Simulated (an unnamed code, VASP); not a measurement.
Two plane-wave programs on Sn

```
Sn
1.0
    -1.89465    1.89465    1.89465
     1.89465   -1.89465    1.89465
     1.89465    1.89465   -1.89465
Sn
1
Direct
  0.00000 0.00000 0.00000
```

This isn't the form of Sn at room conditions, which is tetragonal (white tin).

Alike in both runs: task relaxation of cell and atoms; functional PBE; k mesh 10 × 10 × 10; occupations fermi-dirac, width 0.05 eV; no spin polarisation.

```csv
,VASP,unnamed code
version,VASP 6.6.1,unnamed code
potentials or method,"VASP PAW PBE potentials, release 64 (Sn_d)",unnamed-code PAW
plane-wave cutoff (eV),600,420
valence electrons in the cell,14,14
```

```csv
,VASP,unnamed code,unnamed code less VASP
"gap on the k mesh at the Fermi level, each at its own relaxed structure (eV)",none,none,-
relaxed volume (Å³/atom),27.59,27.58,-0.009
relaxed cell length with the largest relative difference (Å),3.297,3.297,-0.0004
```

A gap of «none» marks a metal or a gap that the smearing closes.

Caveats: the plane-wave basis is chosen anew once the cell has moved, so the energies of steps on either side of that aren't comparable (unnamed code).

How long it took:

|  | VASP | unnamed code |
| --- | --- | --- |
| wall time | not given | 2 s |
| run on | 1 core | 2 threads |
| processor | Intel Xeon Platinum 8175M (Skylake/Cascade Lake) | Arm Neoverse V1 |
| launch command | `mpirun -np 1 vasp_std > vasp.out` | `dft run input.yaml --threads 2 --pin off --max-ram 5632MiB --backend cpu --events-out ev --progress --plain --runs-dir out` |

Each time is that of a single run on a host shared with other jobs, which can slow it. The unnamed code's time covers its whole relaxation, of 3 steps. The unnamed code was a development build.
